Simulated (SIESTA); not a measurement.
The system is MnRh.

```
Rh Mn
1.0
     3.04400    0.00000    0.00000
     0.00000    3.04400    0.00000
     0.00000    0.00000    3.04400
Rh Mn
1 1
Cartesian
  1.5220 1.5220 1.5220
  0.0000 0.0000 0.0000
```

Base run:

- Program: SIESTA 5.4.2
- Functional: PBEsol
- Potentials or basis: PseudoDojo 0.4 standard (PBEsol files)
- Basis: DZP (energy shift 0.003 Ry; two zetas on semicore shells)
- Grid cutoff: 800 Ry
- Energy shift: 0.003 Ry
- k mesh: 9 × 9 × 9
- Occupations: fermi-dirac, width 0.05 eV
- Spin: collinear spin, ferromagnetic start
- Starting moments: [0.6, 4.0] μB

Its results: band gap on the k mesh none (metal or under the smearing width); pressure -9.2 GPa; net moment 4.09 μB per cell; site moments Rh +0.38; Mn +3.71 μB.

Question: The run is repeated on the same cell with these changes: basis from DZP (energy shift 0.003 Ry; two zetas on semicore shells) to SZP (energy shift 0.003 Ry). What comes out?

Answer: Band gap on the k mesh none (metal or under the smearing width); pressure -4.9 GPa; net moment 4.05 μB per cell; site moments Rh +0.26; Mn +3.79 μB.

Caveats: short orbitals over semicore shells can move pressures by several GPa; the basis of atomic orbitals isn't converged, which shifts pressures, moduli and gaps.

Of two timed runs behind this (PBEsol band structure; inputs of 2 atoms), the shorter took 73 s of wall time and the longer 1.9 min, on one thread of Arm Neoverse V2. Launch command: `siesta < MnRh.fdf > MnRh.out 2>&1`. The hosts were shared, so the times are rough.
